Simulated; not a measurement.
MnS:

```
Mn S
1.0
     0.00000    2.47346    2.47346
     2.47346    0.00000    2.47346
     2.47346    2.47346    0.00000
Mn S
1 1
Direct
  0.00000 0.00000 0.00000
  0.75000 0.75000 0.75000
```

The cell is a database's computed one.

Base run:

- Program: an electronic-structure code
- Functional: r2SCAN
- Potentials or basis: built-in PAW
- Cutoff: 500 eV (not typed: the program's choice for these potentials)
- k mesh: 9 × 9 × 9
- Occupations: fermi-dirac, width 0.05 eV
- Spin: collinear spin, ferromagnetic start
- Starting moments: [4.0, 0.0] μB
- Hubbard terms: Mn d U = 8 eV

Its results: band gap on the k mesh 0.40 eV, indirect (least direct gap 2.53 eV); pressure 75.3 GPa; net moment 5.00 μB per cell; site moments Mn +4.11; S +0.07 μB.

The run is repeated on the same cell with these changes: hubbard terms from Mn d U = 8 eV to Mn d U = 1 eV. What comes out?

Band gap on the k mesh none (metal or under the smearing width); pressure 43.8 GPa; net moment 4.19 μB per cell; site moments Mn +3.50; S +0.06 μB.

Caveats: the magnetic or orbital state may not be the lowest; the pressure on the cell as given is tens of GPa; a cell with one magnetic atom can't hold antiferromagnetic order, which such compounds often take; the PAW data sets come from PBE, with cores solved anew for the run's functional, which leaves a small shift of forces and pressure; the k mesh misses the band edges, so the gap on the mesh is wider than the one along the path (some runs).

Of two timed runs behind this (r2SCAN+U band structure; inputs of 2 atoms), the shorter took 6 s of wall time and the longer 14 s, on 2 threads of AMD EPYC 9R45 (Zen 5). Launch command: `dft run input.yaml --threads 2 --pin off --max-ram 5632MiB --backend cpu --events-out ev --progress --plain --runs-dir out`. The hosts were shared, and the program was a development build.
